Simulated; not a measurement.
Which YAML input does this script hand to the engine? (unnamed code's Python interface)

The script, `vcrelax.py`:
```python
import dft as az
from ase import Atoms
from ase.data import atomic_numbers
import numpy as np
import spglib

def edges_and_angles(cell):
    cell = np.asarray(cell)
    a, b, c = np.linalg.norm(cell, axis=1)
    cosines = cell[1] @ cell[2] / (b * c), cell[0] @ cell[2] / (a * c), cell[0] @ cell[1] / (a * b)
    return (a, b, c, *np.degrees(np.arccos(cosines)))

atoms = Atoms(
    ["K", "Cs", "Cs", "Ga", "F", "F", "F", "F", "F", "F"],
    scaled_positions=[
        (0.5, 0.5, 0.5),
        (0.25, 0.25, 0.25),
        (0.75, 0.75, 0.75),
        (0.0, 0.0, 0.0),
        (0.211891, 0.788109, 0.788109),
        (0.211891, 0.788109, 0.211891),
        (0.788109, 0.211891, 0.788109),
        (0.788109, 0.788109, 0.211891),
        (0.211891, 0.211891, 0.788109),
        (0.788109, 0.211891, 0.211891),
    ],
    cell=[
        (0.0, 4.57862, 4.57862),
        (4.57862, 0.0, 4.57862),
        (4.57862, 4.57862, 0.0),
    ],
    pbc=True,
)
xtal = az.Crystal.from_ase(atoms)

calculation = xtal.calculation()
calculation = calculation.scf(tolerance=1e-07)
calculation = calculation.basis(510)
calculation = calculation.pseudopotentials("paw")
calculation = calculation.occupations(az.OccupationsMethod.FIXED)
calculation = calculation.kpoints(mesh=(4, 4, 4))
calculation = calculation.functional("pbesol")
calculation = calculation.relax(force_tolerance=0.05, max_steps=30, fix_cell=["shape"], stress_tolerance=0.1)
calculation = calculation.density_of_states(energy_step=0.05)
steps = []


def collect(event):
    if event["event"] == "relax_step":
        steps.append(event["data"])


res = calculation.session().plan().execute(on_event=collect)
rep = res.report
for s in steps:
    flag = "" if s["accepted"] else "  (rejected)"
    print("step %2d  E = %.5f eV  largest force component = %.4f eV/A%s" % (s["step"], s["lagrangian_ev"], s["allowed_force_max_ev_ang"], flag))

first, last = steps[0], steps[-1]
symbols = [site.symbol for site in res.lattice.sites]
print(f"energy gained {first['lagrangian_ev'] - last['lagrangian_ev']:.4f} eV in {len(steps) - 1} steps")
for label, vectors in (("before", first["cell_ang"]), ("after", res.lattice.cell_ang)):
    print(label, "a b c (A) {:.4f} {:.4f} {:.4f}  angles {:.2f} {:.2f} {:.2f}".format(*edges_and_angles(vectors)), f" V = {abs(np.linalg.det(vectors)):.3f} A^3")
print("final stress xx yy zz (GPa, compression positive):", np.round(np.diag(rep["stress_gpa"]), 3) + 0.0)

fractions = [site.position_frac for site in res.lattice.sites]
numbers = [atomic_numbers[s] for s in symbols]
for tolerance in (1e-3, 1e-2, 1e-1):
    print(f"space group at {tolerance} A:", spglib.get_spacegroup((res.lattice.cell_ang, fractions, numbers), symprec=tolerance))

print("atom   start x y z (A)              end x y z (A)")
for symbol, a, b in zip(symbols, first["positions_ang"], last["positions_ang"]):
    print(f"{symbol:3s}", " ".join(f"{v:8.4f}" for v in a), "  ", " ".join(f"{v:8.4f}" for v in b))

for key in ("converged", "n_iterations", "n_electrons", "n_kpoints", "n_pw", "n_symmetry_ops", "free_energy_ev", "fermi_energy_ev"):
    print(f"{key:18s} {rep[key]}")

dos = res.density_of_states()
energy = np.asarray(dos.energies_ev) - dos.fermi_ev
states, count = np.asarray(dos.spin_summed_g_bin_mean_per_ev), np.asarray(dos.spin_summed_integrated)
g_fermi = float(np.interp(0.0, energy, states))
print(f"g(E_F) = {g_fermi:.3f} states/eV per cell")
for low, high in ((-10, -6), (-6, -3), (-3, 0), (0, 3)):
    print(f"states between {low} and {high} eV: {np.interp(high, energy, count) - np.interp(low, energy, count):.3f}")
```

```console
$ python vcrelax.py
DeckWarning: relax.cell: scf.convergence.dr2_threshold = 1e-7 eV (the SCF's general default) is looser than the 4e-9 eV advised for a relaxation that steers and ends on the stress (1e-10 eV for each [...]
step  1  E = -21245.09714 eV  largest force component = 0.2189 eV/A
step  2  E = -21245.18704 eV  largest force component = 0.2466 eV/A
step  3  E = -21245.19748 eV  largest force component = 0.0254 eV/A
step  4  E = -21245.19649 eV  largest force component = 0.0255 eV/A
energy gained 0.0994 eV in 3 steps
before a b c (A) 6.4751 6.4751 6.4751  angles 60.00 60.00 60.00  V = 191.970 A^3
after a b c (A) 6.3316 6.3316 6.3316  angles 60.00 60.00 60.00  V = 179.483 A^3
final stress xx yy zz (GPa, compression positive): [0.042 0.042 0.042]
space group at 0.001 A: Fm-3m (225)
space group at 0.01 A: Fm-3m (225)
space group at 0.1 A: Fm-3m (225)
atom   start x y z (A)              end x y z (A)
K     4.5786   4.5786   4.5786      4.4771   4.4771   4.4771
Cs    2.2893   2.2893   2.2893      2.2386   2.2386   2.2386
Cs    6.8679   6.8679   6.8679      6.7157   6.7157   6.7157
Ga    0.0000   0.0000   0.0000     -0.0000   0.0000   0.0000
F     7.2169   4.5786   4.5786      7.0419   4.4771   4.4771
F     4.5786   1.9403   4.5786      4.4771   1.9123   4.4771
F     4.5786   7.2169   4.5786      4.4771   7.0419   4.4771
F     4.5786   4.5786   7.2169      4.4771   4.4771   7.0419
F     4.5786   4.5786   1.9403      4.4771   4.4771   1.9123
F     1.9403   4.5786   4.5786      1.9123   4.4771   4.4771
converged          True
n_iterations       3
n_electrons        82.0
n_kpoints          8
n_pw               4645
n_symmetry_ops     48
free_energy_ev     -21245.196492426396
fermi_energy_ev    2.467241866376083
g(E_F) = 21.309 states/eV per cell
states between -10 and -6 eV: 6.000
states between -6 and -3 eV: 14.000
states between -3 and 0 eV: 33.581
states between 0 and 3 eV: 0.419
```
(Warnings from the package without file and line, shortened.)

`input.yaml`:
```yaml
crystal:
  lattice:
    - [0.0, 4.57862, 4.57862]
    - [4.57862, 0.0, 4.57862]
    - [4.57862, 4.57862, 0.0]
  atoms:
    - { symbol: K, position: [0.5, 0.5, 0.5] }
    - { symbol: Cs, position: [0.25, 0.25, 0.25] }
    - { symbol: Cs, position: [0.75, 0.75, 0.75] }
    - { symbol: Ga, position: [0.0, 0.0, 0.0] }
    - { symbol: F, position: [0.211891, 0.788109, 0.788109] }
    - { symbol: F, position: [0.211891, 0.788109, 0.211891] }
    - { symbol: F, position: [0.788109, 0.211891, 0.788109] }
    - { symbol: F, position: [0.788109, 0.788109, 0.211891] }
    - { symbol: F, position: [0.211891, 0.211891, 0.788109] }
    - { symbol: F, position: [0.788109, 0.211891, 0.211891] }
basis:
  ecutwfc: 510.0
kpoints:
  mp_grid: { grid: [4, 4, 4] }
hamiltonian:
  xc: pbesol
  pseudopotentials: { kind: paw }
scf:
  convergence: { dr2_threshold: 1.0e-07 }
  occupations: { method: fixed }
relax:
  f_tol: 0.05
  max_steps: 30
  cell: { stress_tol: 0.1, fix: [shape] }
output:
  dos: { de: 0.05 }
```

On the command line:
```console
$ dft run input.yaml --threads 1 --pin off --max-ram 3072MiB --backend cpu --events-out ev --progress --plain --runs-dir out
Warning: relax.cell: scf.convergence.dr2_threshold = 1e-7 eV (the SCF's general default) is looser than the 4e-9 eV advised for a relaxation that steers and ends on the stress (1e-10 eV for each atom of the cell: 10, times the square of relax.cell.stress_tol = 0.1 GPa over its default 0.05). What an SCF threshold leaves in a stress goes as its square root, [...]
Engine: dft, aarch64-unknown-linux-gnu
Pseudopotentials: kind: paw
Pseudopotential: K, paw, valence charge 9, recommended cutoff 420 eV (normal), K.paw
Pseudopotential: Cs, paw, valence charge 9, recommended cutoff 420 eV (normal), Cs.paw
Pseudopotential: Ga, paw, valence charge 13, recommended cutoff 420 eV (normal), Ga.paw
Pseudopotential: F, paw, valence charge 7, recommended cutoff 420 eV (normal), F.paw
Functional definition: PBEsol
  exchange = pbesol_x
  correlation = pbesol_c
Crystal: 10 atoms, lattice volume = 191.970 Å³
Basis set: ecut = 510 eV, 5029 PW (Γ), exchange–correlation on 96×96×96 points (8 copies of the dense FFT grid, shifted against one another)
Bands: 51, of which v1, the nominal top of the filled ones, is band 41 counted from 1 (40 counted from 0)
Symmetry: 48 space group operations
Space group: Fm-3m (ITA 225), of the structure as read, at distance tolerance 5.8e-5 Å
k-points: 8 of 64
Non-local potential: K, projectors of the file, l = 0: 3, l = 1: 2, l = 2: 2
Non-local potential: Cs, projectors of the file, l = 0: 3, l = 1: 2, l = 2: 2, l = 3: 2
Non-local potential: Ga, projectors of the file, l = 0: 2, l = 1: 2, l = 2: 3, l = 3: 1
Non-local potential: F, projectors of the file, l = 0: 2, l = 1: 2, l = 2: 1
PAW form: soft (Blöchl's): semilocal exchange-correlation on the pseudo side does not see the compensation charge
PAW frozen core: K, regenerated for the run's functional, and the local potential with it (the file was generated under x = pbe(κ = 0.804, μ = 0.2195149727645171), c = pbe(β = 0.06672455060314922))
PAW frozen core: Cs, regenerated for the run's functional, and the local potential with it (the file was generated under x = pbe(κ = 0.804, μ = 0.2195149727645171), c = pbe(β = 0.06672455060314922))
PAW frozen core: Ga, regenerated for the run's functional, and the local potential with it (the file was generated under x = pbe(κ = 0.804, μ = 0.2195149727645171), c = pbe(β = 0.06672455060314922))
PAW frozen core: F, regenerated for the run's functional, and the local potential with it (the file was generated under x = pbe(κ = 0.804, μ = 0.2195149727645171), c = pbe(β = 0.06672455060314922))
PAW one-centre angular grid: K, 110 points (default); XC on 64 Gauss nodes
PAW one-centre angular grid: Cs, 194 points (default); XC on 64 Gauss nodes
PAW one-centre angular grid: Ga, 590 points (default); XC on 64 Gauss nodes
PAW one-centre angular grid: F, 110 points (default); XC on 64 Gauss nodes
Initial density: superposition of atomic densities (neutral atoms: chi_scale 0, normalization atom), corrected by the library's trained network
Initial wavefunctions: pseudopotential atomic-orbital guess
Functional: x = pbesol(κ = 0.804, μ = 0.12345679012345678), c = pbesol(β = 0.046)
SCF iter   1: F=—  HF=-21245.143642 eV  |F-HF|=—  |Δ(HF+E_count)|=         —  Δρ=1.13e-2  dr2=1.62e-1  ethr=1.77e-3  ⟨swp⟩=5.0  Hψ=1564  notcnv=0  defer=44
preconditioner: auto → Resta (q_TF=auto, 2.368 Å⁻¹)  ε∞=3.2  [insulator: Δε(μ)=5.746 eV  Ē_g=16.113 eV  n_scr=50 (ndim 8)  ℏωp=24.0 eV  f_vac=0.088  ε∞_Penn≈3.2]
SCF iter   2: F=—  HF=-21245.097988 eV  |F-HF|=—  |Δ(HF+E_count)|=   4.57e-2  Δρ=2.64e-3  dr2=4.51e-3  ethr=1.98e-4  ⟨swp⟩=2.0  Hψ=804  notcnv=0  defer=60
SCF iter   3: F=—  HF=-21245.097095 eV  |F-HF|=—  |Δ(HF+E_count)|=   8.93e-4  Δρ=8.15e-4  dr2=8.07e-4  ethr=5.50e-6  ⟨swp⟩=2.0  Hψ=713  notcnv=0  defer=61
SCF iter   4: F=—  HF=-21245.097273 eV  |F-HF|=—  |Δ(HF+E_count)|=   1.79e-4  Δρ=2.23e-4  dr2=5.99e-5  ethr=9.84e-7  ⟨swp⟩=2.0  Hψ=651  notcnv=0  defer=61
SCF iter   5: F=—  HF=-21245.097127 eV  |F-HF|=—  |Δ(HF+E_count)|=   1.46e-4  Δρ=6.48e-5  dr2=7.62e-6  ethr=7.30e-8  ⟨swp⟩=2.0  Hψ=575  notcnv=0  defer=50
SCF iter   6: F=—  HF=-21245.097139 eV  |F-HF|=—  |Δ(HF+E_count)|=   1.20e-5  Δρ=1.44e-5  dr2=4.28e-7  ethr=9.30e-9  ⟨swp⟩=2.0  Hψ=640  notcnv=0  defer=55
SCF iter   7: F=-21245.097140 eV  HF=-21245.097140 eV  |F-HF|=1.52e-8  |Δ(HF+E_count)|=   6.37e-7  Δρ=2.16e-6  dr2=1.18e-8  ethr=1.22e-10  ⟨swp⟩=11.1  Hψ=2087  notcnv=0
SCF 1 converged in 7 iterations: F = -21245.097140 eV  dr2 = 1.18e-8
  greatest PAW one-centre occupation: 0.998 electrons in one spin orbital (limit 2), on the Ga atom at site 3 (counted from 0), in its partial waves of l = 2
relax step   1: F+E_penalty+E_count = -21245.09714012 eV  Δ(F+E_penalty+E_count) = +0.000e0 eV  max|allowed force component| = 2.189e-1 eV/Å  Δτ_max = 0.0000 Å  P = -2.643 GPa  Ω = 191.970 Å³  fix = [alpha, beta, gamma, b/a, c/a]  (7 SCF iters, accepted)
Crystal: 10 atoms, lattice volume = 179.052 Å³
Basis set: ecut = 510 eV, 4645 PW (Γ), exchange–correlation on 96×96×96 points (8 copies of the dense FFT grid, shifted against one another)
Initial density: handed on by an earlier stage of this run
Initial wavefunctions: those handed on with the density
iter 1 solved again at ethr=1.05e-4 eV; its pass at ethr=3.10e-3 eV (dr2=8.58e-2 eV) is discarded
SCF iter   1: F=—  HF=-21245.217724 eV  |F-HF|=—  |Δ(HF+E_count)|=         —  Δρ=8.40e-3  dr2=8.71e-2  ethr=1.05e-4  ⟨swp⟩=1.6  Hψ=1775  notcnv=0  defer=55
preconditioner: auto → Resta (q_TF=auto, 2.395 Å⁻¹)  ε∞=3.3  [insulator: Δε(μ)=6.125 eV  Ē_g=16.425 eV  n_scr=50 (ndim 8)  ℏωp=24.8 eV  f_vac=0.051  ε∞_Penn≈3.3]
SCF iter   2: F=—  HF=-21245.192176 eV  |F-HF|=—  |Δ(HF+E_count)|=   2.55e-2  Δρ=3.89e-3  dr2=1.19e-2  ethr=1.05e-4  ⟨swp⟩=2.8  Hψ=666  notcnv=0  defer=60
SCF iter   3: F=—  HF=-21245.188598 eV  |F-HF|=—  |Δ(HF+E_count)|=   3.58e-3  Δρ=1.79e-3  dr2=3.98e-3  ethr=1.46e-5  ⟨swp⟩=2.0  Hψ=703  notcnv=0  defer=61
SCF iter   4: F=—  HF=-21245.187155 eV  |F-HF|=—  |Δ(HF+E_count)|=   1.44e-3  Δρ=3.34e-4  dr2=1.59e-4  ethr=4.85e-6  ⟨swp⟩=2.5  Hψ=658  notcnv=0  defer=61
SCF iter   5: F=—  HF=-21245.187173 eV  |F-HF|=—  |Δ(HF+E_count)|=   1.88e-5  Δρ=1.34e-4  dr2=2.06e-5  ethr=1.94e-7  ⟨swp⟩=2.0  Hψ=662  notcnv=0  defer=52
SCF iter   6: F=—  HF=-21245.187036 eV  |F-HF|=—  |Δ(HF+E_count)|=   1.37e-4  Δρ=3.20e-5  dr2=1.39e-6  ethr=2.51e-8  ⟨swp⟩=2.0  Hψ=667  notcnv=0  defer=32
SCF iter   7: F=—  HF=-21245.187038 eV  |F-HF|=—  |Δ(HF+E_count)|=   1.33e-6  Δρ=7.03e-6  dr2=1.38e-7  ethr=1.69e-9  ⟨swp⟩=2.0  Hψ=576  notcnv=0  defer=32
SCF iter   8: F=-21245.187038 eV  HF=-21245.187038 eV  |F-HF|=1.97e-9  |Δ(HF+E_count)|=   9.12e-8  Δρ=1.48e-6  dr2=5.57e-9  ethr=1.22e-10  ⟨swp⟩=8.2  Hψ=1755  notcnv=0
[... 26 lines left out ...]
E sigma→0 (E₀):  -21245.196492 eV
Fermi energy:    2.467242 eV
--- Per-component energies (eV) ---
  E_band       = -401.932156
  E_kinetic    = 1893.531151
  E_local      = -7699.107350  (includes V_loc(G=0)·N_el)
  E_nonlocal   = 957.457973
  E_hartree    = 3215.910102
  E_xc         = -1019.809325
  E_vxc        = -1083.956950  (∫ρ·V_xc dr)
  E_paw        = -13853.575495  (= ΣΔE_a)
  E_vpaw       = -901.674363  (= ΣTr[D̂ρ^β])
  E_aug_tail   = 0.004869  (compensation charges beyond the density's cutoff)
  E_ewald      = -4741.122256
  E_core_change = 1.513839  (= ΣΔE_core)
  E_smearing   = -0.000000  (= −TS)
  E_closure    = -0.000000  (closes the sum)
  Σ components = -21245.196492   (vs F -21245.196492, Δ=0.00e0)
--- Forces (eV/Å), atoms counted from 1 ---
  atom   1  K      0.00000000    -0.00000000    -0.00000000
  atom   2  Cs     0.00000000    -0.00000000     0.00000000
  atom   3  Cs    -0.00000000     0.00000000    -0.00000000
  atom   4  Ga     0.00000000     0.00000000     0.00000000
  atom   5  F     -0.02553525     0.00000000     0.00000000
  atom   6  F      0.00000000     0.02553525     0.00000000
  atom   7  F     -0.00000000    -0.02553525    -0.00000000
  atom   8  F      0.00000000     0.00000000    -0.02553525
  atom   9  F     -0.00000000    -0.00000000     0.02553525
  atom  10  F      0.02553525    -0.00000000    -0.00000000
  max |Σ_I F_I| component: 1.19e-17 eV/Å
--- Stress (GPa, compression-positive) ---
        0.042143       0.000000      -0.000000
       -0.000000       0.042143       0.000000
       -0.000000       0.000000       0.042143
  P = ⅓ Tr σ = 0.0421 GPa (0.421 kbar)
--- Band table (eV; the first three rows and the last of 8) ---
  k-point 0: bands = ["-23.0619", "-17.5240", "-16.9579", "-16.9579", "-16.9579", "-16.8597", "-16.8597", "-14.8040", "-14.8021", "-8.1942", "-8.1942", "-8.1942", "-8.1357", "-8.1357", "-6.7056", "-6.7056", "-6.7056", "-2.2498", "-2.2498", "-2.2498", "-1.9757", "-1.8047", "-1.8047", "-1.8047", "0.4160", "0.4160", "0.4160", "1.7626", "1.7626", "1.7626", [...]
  k-point 1: bands = ["-23.0615", "-17.5130", "-16.9619", "-16.9505", "-16.9505", "-16.8681", "-16.8681", "-14.8161", "-14.8114", "-8.1937", "-8.1937", "-8.1926", "-8.1521", "-8.1521", "-6.7179", "-6.6766", "-6.6766", "-2.1430", "-2.1430", "-2.0236", "-1.8800", "-1.8165", "-1.8165", "-1.6799", "0.2050", "0.2849", "0.2849", "1.4556", "1.6225", "1.6225", [...]
  k-point 2: bands = ["-23.0611", "-17.5015", "-16.9665", "-16.9410", "-16.9410", "-16.8785", "-16.8785", "-14.8278", "-14.8208", "-8.1934", "-8.1934", "-8.1910", "-8.1678", "-8.1678", "-6.7309", "-6.6481", "-6.6481", "-1.9377", "-1.9377", "-1.9229", "-1.9229", "-1.7173", "-1.7059", "-1.6267", "-0.0686", "0.1623", "0.1623", "1.1261", "1.5083", "1.5083", [...]
  k-point 7: bands = ["-23.0609", "-17.4773", "-16.9759", "-16.9759", "-16.9448", "-16.8710", "-16.8612", "-14.8312", "-14.8312", "-8.1923", "-8.1916", "-8.1916", "-8.1575", "-8.1393", "-6.6955", "-6.6955", "-6.6789", "-1.9910", "-1.8986", "-1.8322", "-1.8322", "-1.8139", "-1.5681", "-1.5165", "0.0242", "0.2253", "0.2253", "1.1485", "1.1485", "1.3937", [...]
--- Relaxed structure (3 steps of the walk, 3 accepted, 1 SCFs on fresh bases) ---
  F+E_penalty+E_count = -21245.19649243 eV   max|allowed force component| = 2.554e-2 eV/Å   (the final SCF, on the basis selected at the relaxed cell)
  cell:  # Å, volume = 179.4828 Å³
    - [-6.49693602263985e-18, 4.477108443369299, 4.477108443369299]
    - [4.477108443369299, 3.7668294077816834e-19, 4.477108443369299]
    - [4.477108443369299, 4.477108443369299, -4.652921276488742e-18]
  atoms:
    - { symbol: K, position: [0.49999999999999994, 0.49999999999999994, 0.49999999999999994] }
    - { symbol: Cs, position: [0.24999999999999997, 0.24999999999999997, 0.24999999999999997] }
    - { symbol: Cs, position: [0.7499999999999999, 0.7499999999999999, 0.7499999999999999] }
    - { symbol: Ga, position: [1.136624229119347e-19, -3.788747430397825e-20, 3.788747430397813e-20] }
    - { symbol: F, position: [0.21356972606501212, 0.7864302739349878, 0.7864302739349878] }
    - { symbol: F, position: [0.21356972606501218, 0.7864302739349878, 0.21356972606501218] }
    - { symbol: F, position: [0.7864302739349878, 0.21356972606501212, 0.7864302739349878] }
    - { symbol: F, position: [0.7864302739349878, 0.7864302739349878, 0.21356972606501212] }
    - { symbol: F, position: [0.2135697260650122, 0.2135697260650122, 0.7864302739349877] }
    - { symbol: F, position: [0.7864302739349878, 0.21356972606501218, 0.21356972606501218] }
```

What to keep in mind:
- Absolute energies stand on the zero of these potentials, so only differences at equal settings mean something. A total without «per atom» is that of the cell as typed.
- Semilocal gaps usually lie well under measured ones.
- The Fermi level of a run with fixed occupations marks the highest occupied state on its mesh, not mid-gap.
- The zero of the levels is a convention of the potentials, so an absolute Fermi energy is no work function.
- Energies along a relaxation are free energies. Rows at an unchanged volume are solved on a plane-wave basis chosen afresh for that cell, so the energy jumps there and such rows are no steps of the walk.
- Edges and angles are those of the cell as typed, here a primitive one, not of the conventional cell.
- The crystal has a gap of about 6.34 eV on the mesh; bins of finite width blur the band edges.
- The structure comes from a database of computed cells and needn't be a stable or known phase.
- The density of states is complete only as far up as bands were computed.
- Run time: 30 s on 1 thread of Arm Neoverse V1 (shared host), peak memory 0.59 GiB.
